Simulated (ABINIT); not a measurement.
# TaS2 (P-3m1) in ABINIT: a series of runs, part 2 of 2

ABINIT 10.8.3 (patched build).

### 3 Band structure, PBE

The input, run.abi:

```
# Datasets: ground state, then fixed potential
ndtset 2

# Pseudopotentials
pp_dirpath "./"
pseudos "73_Ta_13_2.2_2.6_pbe_n_v1.0.psp8, 16_S_6_1.8_1.9_pbe_n_v1.0.psp8"

# Structure
acell 3.35 3.35 5.86 Angstrom
rprim
     1.0000000000     0.0000000000     0.0000000000
    -0.5000000000     0.8660254038     0.0000000000
     0.0000000000     0.0000000000     1.0000000000
ntypat 2
znucl 73 16
natom 3
typat 1 2 2
xred
     0.0000000000     0.0000000000     0.0000000000
     0.6666666667     0.3333333333     0.7500000000
     0.3333333333     0.6666666667     0.2500000000

# Plane-wave basis
ecut 625.861884 eV

# Exchange and correlation
ixc 11

# Bands and occupations
occopt 3
tsmear 0.00183747

# SCF cycle
nstep 100

# Output
iomode 3
prtwf 0
prteig 0
prtebands 0
prtden1 1

# Dataset 1
kptopt1 1
ngkpt1 9 9 5
nshiftk1 1
shiftk1 0.0 0.0 0.0
nband1 17
tolvrs1 1.0e-10

# Dataset 2: bands along G-M-K-G-A-L-H-A
iscf2 -2
getden2 1
nband2 21
nbdbuf2 2
tolwfr2 1.0e-12
kptopt2 -7
ndivsm2 5
prteig2 1
prtvol2 -3
kptbounds2
     0.0000000000     0.0000000000     0.0000000000
     0.5000000000     0.0000000000     0.0000000000
     0.3333333333     0.3333333333     0.0000000000
     0.0000000000     0.0000000000     0.0000000000
     0.0000000000     0.0000000000     0.5000000000
     0.5000000000     0.0000000000     0.5000000000
     0.3333333333     0.3333333333     0.5000000000
     0.0000000000     0.0000000000     0.5000000000
```

Potentials or basis: SPMS NC PBE v1.0.

Run with:

```bash
> abinit run.abi > log 2>&1
```

run.abo:

```text
.Version 10.8.3 of ABINIT
 DATASET    1 : space group P-3 m 1 (#164); Bravais hP (primitive hexag.)
================================================================================
 Values of the parameters that define the memory need for DATASET  1.
     intxc =       0    ionmov =       0      iscf =       7    lmnmax =       8
     lnmax =       8     mgfft =      48  mpssoang =       4    mqgrid =    3001
     natom =       3  nloc_mem =       1    nspden =       1   nspinor =       1
    nsppol =       1      nsym =      12    n1xccc =    2501    ntypat =       2
    occopt =       3   xclevel =       2
       mpw =        2037          nfft =       43200          nkpt =          50
================================================================================
================================================================================

 DATASET    2 : space group P-3 m 1 (#164); Bravais hP (primitive hexag.)
================================================================================
 Values of the parameters that define the memory need for DATASET  2.
     intxc =       0    ionmov =       0      iscf =      -2    lmnmax =       8
     lnmax =       8     mgfft =      48  mpssoang =       4    mqgrid =    3001
     natom =       3  nloc_mem =       1    nspden =       1   nspinor =       1
    nsppol =       1      nsym =      12    n1xccc =    2501    ntypat =       2
    occopt =       3   xclevel =       2
       mpw =        2046          nfft =       43200          nkpt =          62
================================================================================
================================================================================

--------------------------------------------------------------------------------
------------- Echo of variables that govern the present computation ------------
--------------------------------------------------------------------------------
 -outvars: echo values of preprocessed input variables --------
            acell      6.3305825218E+00  6.3305825218E+00  1.1073795098E+01 Bohr
              amu      1.80947900E+02  3.20660000E+01
             ecut      2.30000000E+01 Hartree
           getden1          0
           getden2          1
             iscf1          7
[... 809 lines left out ...]
   0.09041    0.19751    0.21747    0.21747    0.24872    0.24872    0.25807    0.39756
   0.39756    0.43748    0.45198    0.57396    0.57396
 kpt#   2, nband= 21, wtk=  1.00000, kpt=  0.0500  0.0000  0.0000 (reduced coord)
  -2.27970   -1.04797   -1.04705   -1.04683   -0.30832   -0.23341   -0.00760    0.08783
   0.09122    0.19894    0.20401    0.20993    0.25163    0.25661    0.26204    0.39217
   0.39717    0.44774    0.45799    0.57103    0.57852
 kpt#   3, nband= 21, wtk=  1.00000, kpt=  0.1000  0.0000  0.0000 (reduced coord)
  -2.27967   -1.04787   -1.04780   -1.04701   -0.30403   -0.23364   -0.00248    0.08133
   0.09346    0.17763    0.19657    0.20136    0.24966    0.27085    0.27260    0.38502
   0.39674    0.46818    0.47550    0.56494    0.59154
 kpt#   4, nband= 21, wtk=  1.00000, kpt=  0.1500  0.0000  0.0000 (reduced coord)
  -2.27961   -1.04911   -1.04756   -1.04730   -0.29716   -0.23399    0.00573    0.07347
   0.09658    0.14756    0.18373    0.20062    0.24454    0.28350    0.28482    0.38405
   0.39788    0.48979    0.49898    0.56228    0.61421
 kpt#   5, nband= 21, wtk=  1.00000, kpt=  0.2000  0.0000  0.0000 (reduced coord)
[... 217 lines left out ...]
   0.09590    0.14960    0.15358    0.17457    0.26295    0.27134    0.31973    0.38389
   0.40001    0.49424    0.52918    0.55571    0.58627
 kpt#  60, nband= 21, wtk=  1.00000, kpt=  0.0556  0.0556  0.5000 (reduced coord)
  -2.27967   -1.04783   -1.04777   -1.04700   -0.29470   -0.25075    0.04200    0.06978
   0.09403    0.13788    0.17772    0.19106    0.25992    0.26261    0.30710    0.39417
   0.40728    0.47142    0.51982    0.56519    0.58780
 kpt#  61, nband= 21, wtk=  1.00000, kpt=  0.0278  0.0278  0.5000 (reduced coord)
  -2.27970   -1.04798   -1.04702   -1.04682   -0.29868   -0.25126    0.03786    0.08326
   0.09218    0.12445    0.20055    0.20560    0.25285    0.25349    0.29702    0.40646
   0.41154    0.45423    0.51142    0.57616    0.58460
 kpt#  62, nband= 21, wtk=  1.00000, kpt=  0.0000  0.0000  0.5000 (reduced coord)
  -2.27971   -1.04803   -1.04677   -1.04677   -0.30004   -0.25144    0.03644    0.09146
   0.09146    0.11620    0.21246    0.21246    0.24765    0.24765    0.29323    0.41287
   0.41287    0.44682    0.50832    0.58117    0.58121

== END DATASET(S) ==============================================================
================================================================================

 -outvars: echo values of variables after computation  --------
            acell      6.3305825218E+00  6.3305825218E+00  1.1073795098E+01 Bohr
           etotal1    -8.7637934350E+01
            fcart1     5.6711900027E-29 -2.2919841522E-28  1.1564823173E-18
                       5.6711900027E-29  1.6371315373E-28 -2.3668432596E-02
                      -1.1342380005E-28  6.5485261492E-29  2.3668432596E-02
            rprim      1.0000000000E+00  0.0000000000E+00  0.0000000000E+00
                      -5.0000000000E-01  8.6602540380E-01  0.0000000000E+00
                       0.0000000000E+00  0.0000000000E+00  1.0000000000E+00
           strten1    -2.5272462366E-04 -2.5272462398E-04 -4.1487204988E-04
                       0.0000000000E+00  0.0000000000E+00  0.0000000000E+00
           xangst      0.0000000000E+00  0.0000000000E+00  0.0000000000E+00
                       1.6750000000E+00  9.6706170091E-01  4.3950000000E+00
                       1.6346510892E-17  1.9341234018E+00  1.4650000000E+00
             xred      0.0000000000E+00  0.0000000000E+00  0.0000000000E+00
                       6.6666666667E-01  3.3333333333E-01  7.5000000000E-01
                       3.3333333333E-01  6.6666666667E-01  2.5000000000E-01
 Calculation completed.
```

Hardware: 1 thread of Arm Neoverse V2, shared host.

Results:

- Free energy: -2384.7497 eV
- Pressure: 9.0 GPa
- Largest force: 1.217 eV/Å
- Band gap on the k mesh: none (metal or under the smearing width)
- Valence electrons inside the program's atomic spheres: Ta 9.22; S 3.99

Forces on the atoms (eV/Å):
```
Ta   0.000  0.000  0.000
S    0.000  0.000 -1.217
S    0.000  0.000  1.217
```

Levels at the corners of the path, in eV from the Fermi level:
| point | band 9 | band 10 | band 11 | band 12 | band 13 | band 14 | band 15 | band 16 |
| --- | --- | --- | --- | --- | --- | --- | --- | --- |
| Γ | -4.28 | -1.36 | -0.82 | -0.82 | 0.03 | 0.03 | 0.29 | 4.08 |
| M | -4.51 | -4.12 | -3.47 | -2.28 | -0.81 | 2.46 | 3.01 | 4.52 |
| K | -5.51 | -3.82 | -3.82 | -3.20 | 1.17 | 2.13 | 2.13 | 4.19 |
| Γ | -4.28 | -1.36 | -0.82 | -0.82 | 0.03 | 0.03 | 0.29 | 4.08 |
| A | -4.25 | -3.57 | -0.95 | -0.95 | 0.00 | 0.00 | 1.24 | 4.50 |
| L | -4.40 | -4.25 | -2.26 | -2.01 | -1.24 | 2.45 | 3.00 | 4.41 |
| H | -5.49 | -3.79 | -3.56 | -3.56 | 1.26 | 1.47 | 1.47 | 5.09 |
| A | -4.25 | -3.57 | -0.95 | -0.95 | 0.00 | 0.00 | 1.24 | 4.50 |

Caveat: spin-orbit coupling is left out, which moves the levels of the heavy elements; this functional lacks dispersion, which binds the layers, so the pressure and a relaxed spacing across them are unreliable; forces of over 1 eV/Å show positions far from the minimum, so gaps and moduli don't describe the material at rest.

### 4 Band structure, LDA

The input, run.abi:

```
ndtset 2

pp_dirpath "./"
pseudos "Ta.hgh, S.hgh"

acell 3*1.0
rprim
     6.3305825175     0.0000000000     0.0000000000
    -3.1652912587     5.4824452809     0.0000000000
     0.0000000000     0.0000000000    11.0737950903
ntypat 2
znucl 73 16
natom 3
typat 1 2 2
xred
     0.0000000000     0.0000000000     0.0000000000
     0.6666666667     0.3333333333     0.7500000000
     0.3333333333     0.6666666667     0.2500000000

ecut 28.0

ixc 7

occopt 3
tsmear 0.05 eV

nstep 100

iomode 3
prtwf 0
prteig 0
prtebands 0
prtden1 1
prtvha1 1
prtvclmb1 1
prtpot1 1
prtelf1 1

kptopt1 1
ngkpt1 9 9 5
nshiftk1 1
shiftk1 0.0 0.0 0.0
nband1 13
tolvrs1 1.0e-10

iscf2 -2
getden2 1
nband2 17
nbdbuf2 2
tolwfr2 1.0e-12
kptopt2 -7
ndivsm2 5
prteig2 1
prtvol2 -3
kptbounds2
     0.0000000000     0.0000000000     0.0000000000
     0.5000000000     0.0000000000     0.0000000000
     0.3333333333     0.3333333333     0.0000000000
     0.0000000000     0.0000000000     0.0000000000
     0.0000000000     0.0000000000     0.5000000000
     0.5000000000     0.0000000000     0.5000000000
     0.3333333333     0.3333333333     0.5000000000
     0.0000000000     0.0000000000     0.5000000000
```

Potentials or basis: HGH LDA.

Run with:

```bash
> abinit run.abi > log 2>&1
```

The run converged. Its results:

| Property | Result |
| --- | --- |
| Free energy | -699.3161 eV |
| Pressure | 0.8 GPa |
| Largest force | 0.779 eV/Å |
| Band gap on the k mesh | none (metal or under the smearing width) |
| Valence electrons inside the program's atomic spheres | Ta 1.71; S 3.95 |

Forces in eV/Å, atoms in the order of the input:
```
Ta   0.000  0.000  0.000
S    0.000  0.000 -0.779
S    0.000  0.000  0.779
```

Stress tensor (GPa, compression positive):
```
-1.02  0.00  0.00
 0.00 -1.02  0.00
 0.00  0.00  4.33
```

Levels at the corners of the path, in eV from the Fermi level:
```
point  band 5  band 6  band 7  band 8  band 9  band 10  band 11  band 12
    Γ   -4.27   -1.17   -0.63   -0.63   -0.03    -0.03     0.26     4.08
    M   -4.48   -4.11   -3.45   -2.19   -0.82     2.45     3.00     4.37
    K   -5.52   -3.79   -3.79   -3.20    1.19     2.18     2.18     4.09
    Γ   -4.27   -1.17   -0.63   -0.63   -0.03    -0.03     0.26     4.08
    A   -4.24   -3.52   -0.77   -0.77   -0.06    -0.06     1.25     4.52
    L   -4.36   -4.24   -2.17   -1.91   -1.27     2.44     3.00     4.48
    H   -5.47   -3.83   -3.52   -3.52    1.28     1.48     1.48     5.08
    A   -4.24   -3.52   -0.77   -0.77   -0.06    -0.06     1.25     4.52
```

Caveat: spin-orbit coupling is left out, which moves the levels of the heavy elements; HGH potentials are hard and often keep d shells in the core, so these values are rough.

### 5 Band structure, PBE

Edit run.abi of step 4 so:

```diff
@@ -3,9 +3,9 @@
 pp_dirpath "./"
-pseudos "Ta.hgh, S.hgh"
+pseudos "Ta.GGA_PBE-JTH.xml, S.GGA_PBE-JTH.xml"
 
-acell 3*1.0
+acell 3.35 3.35 5.86 Angstrom
 rprim
-     6.3305825175     0.0000000000     0.0000000000
-    -3.1652912587     5.4824452809     0.0000000000
-     0.0000000000     0.0000000000    11.0737950903
+     1.0000000000     0.0000000000     0.0000000000
+    -0.5000000000     0.8660254038     0.0000000000
+     0.0000000000     0.0000000000     1.0000000000
 ntypat 2
@@ -19,5 +19,6 @@
 
-ecut 28.0
+ecut 544.227725 eV
+pawecutdg 40.0
 
-ixc 7
+ixc 11
 
@@ -32,7 +33,4 @@
 prtebands 0
+enunit 2
 prtden1 1
-prtvha1 1
-prtvclmb1 1
-prtpot1 1
-prtelf1 1
 
@@ -42,4 +40,4 @@
 shiftk1 0.0 0.0 0.0
-nband1 13
-tolvrs1 1.0e-10
+nband1 17
+tolvrs1 1.0e-9
 
@@ -47,3 +45,3 @@
 getden2 1
-nband2 17
+nband2 21
 nbdbuf2 2
@@ -51,5 +49,4 @@
 kptopt2 -7
-ndivsm2 5
+ndivsm2 8
 prteig2 1
-prtvol2 -3
 kptbounds2
```

Potentials or basis: JTH PAW PBE v2.0.

Run with:

```bash
> abinit run.abi > log 2>&1
```

Hardware: 1 thread of Arm Neoverse V2, shared host.

It converged, with:

- Free energy: -2169.5037 eV
- Pressure: 9.0 GPa
- Largest force: 1.227 eV/Å
- Band gap on the k mesh: none (metal or under the smearing width)
- Valence electrons inside the program's atomic spheres: Ta 10.63; S 3.64

Forces on the atoms (eV/Å):
```
Ta   0.000  0.000  0.000
S    0.000  0.000 -1.227
S    0.000  0.000  1.227
```

Stress tensor (GPa, compression positive):
```
 7.43  0.00  0.00
 0.00  7.43  0.00
 0.00  0.00 12.14
```

Levels at the corners of the path, in eV from the Fermi level:
| point | band 9 | band 10 | band 11 | band 12 | band 13 | band 14 | band 15 | band 16 |
| --- | --- | --- | --- | --- | --- | --- | --- | --- |
| Γ | -4.26 | -1.35 | -0.80 | -0.80 | 0.03 | 0.03 | 0.28 | 4.08 |
| M | -4.50 | -4.10 | -3.47 | -2.27 | -0.81 | 2.46 | 3.01 | 4.52 |
| K | -5.51 | -3.81 | -3.81 | -3.20 | 1.18 | 2.14 | 2.14 | 4.19 |
| Γ | -4.26 | -1.35 | -0.80 | -0.80 | 0.03 | 0.03 | 0.28 | 4.08 |
| A | -4.23 | -3.57 | -0.94 | -0.94 | 0.00 | 0.00 | 1.24 | 4.50 |
| L | -4.39 | -4.23 | -2.26 | -2.00 | -1.24 | 2.45 | 3.00 | 4.43 |
| H | -5.48 | -3.79 | -3.55 | -3.55 | 1.26 | 1.47 | 1.47 | 5.10 |
| A | -4.23 | -3.57 | -0.94 | -0.94 | 0.00 | 0.00 | 1.24 | 4.50 |

Caveat: spin-orbit coupling is left out, which moves the levels of the heavy elements; this functional lacks dispersion, which binds the layers, so the pressure and a relaxed spacing across them are unreliable; forces of over 1 eV/Å show positions far from the minimum, so gaps and moduli don't describe the material at rest.

### 6 Summary

```csv
level,potentials or basis,cutoff (eV),fine-grid cutoff,gap on the mesh (eV),pressure (GPa),largest force (eV/Å)
LDA-Teter,JTH PAW LDA v2.0,544,1088.46 eV,none,1.3,0.77
PBE,SPMS NC PBE v1.0,626,-,none,9.0,1.22
PBE,JTH PAW PBE v2.0,544,1088.46 eV,none,9.0,1.23
```

Alike in all rows: task band structure; no spin polarisation; cell as given; k mesh 9 × 9 × 5; smearing fermi-dirac 0.05 eV.

Caveats: spin-orbit coupling is left out, which moves the levels of the heavy elements; this functional lacks dispersion, which binds the layers, so the pressure and a relaxed spacing across them are unreliable (some runs); forces of over 1 eV/Å show positions far from the minimum, so gaps and moduli don't describe the material at rest (some runs).

Absolute energies hang on the potentials; compare differences alone.
